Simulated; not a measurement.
The system is CuO.

```xyz
2
Lattice="0.0000 2.1166 2.1166 2.1166 0.0000 2.1166 2.1166 2.1166 0.0000" Properties=species:S:1:pos:R:3 pbc="T T T"
Cu    1.9814    1.9843    0.1219
O     2.2518    2.2488    1.9946
```

The cell comes from a database or a generator and needn't be the stable form of this composition.

* Program: an electronic-structure code
* Task: relaxation of cell and atoms
* Functional: BLYP
* Dispersion: D3(BJ)
* Potentials or basis: built-in PAW
* Cutoff: 420 eV (not typed: the program's choice for these potentials)
* k mesh: 11 × 11 × 11
* Occupations: fermi-dirac, width 0.05 eV
* Spin: no spin polarisation

At the start: volume 9.48 Å³/atom.

Q: How do energy, volume and symmetry change on relaxing?

A: It ends after 9 steps and the volume is 9.38 Å³/atom (-1.1 %); space group Fm-3m (No. 225, to 0.05 Å).

The path:
```csv
step,energy change (eV),largest force (eV/Å),volume (Å³)
1,0.0000,0.9900,18.96
2,-0.0553,0.8249,19.48
3,-0.1316,0.8919,19.89
4,-0.2607,0.4125,20.02
5,-0.3923,0.1662,19.45
6,-0.4209,0.0163,18.68
7,-0.4214,0.0026,18.76
8,-0.4214,0.0003,18.76
9,-0.4203,0.0003,18.76
```

Final structure:
```
Cu O
1.0
     0.00003    2.10891    2.10898
     2.10880    0.00004    2.10897
     2.10882    2.10892    0.00002
Cu O
1 1
Direct
  0.00000 0.00000 0.99999
  0.50000 0.50000 0.50001
```

Caveat: the plane-wave basis is chosen anew once the cell has moved, so the energies of steps on either side of that aren't comparable; the pressure holds a Pulay correction of +1.0 GPa for the finite cutoff; an odd number of electrons without spin polarisation forces a metal; a magnetic or distorted state may lie lower; the run has no spin polarisation; pairwise dispersion overbinds metals, which lowers pressure and volume; the PAW data sets come from PBE, with cores solved anew for the run's functional, which leaves a small shift of forces and pressure.

Cost: the BLYP+D3(BJ) cell relaxation behind this (2 atoms in its input) needed 2.1 min of wall time on 2 threads of Arm Neoverse V1, with a peak memory of 0.56 GiB. Launch command: `dft run input.yaml --threads 2 --pin off --max-ram 5632MiB --backend cpu --events-out ev --progress --plain --runs-dir out`. The host was shared, so the time is rough. The program was a development build.
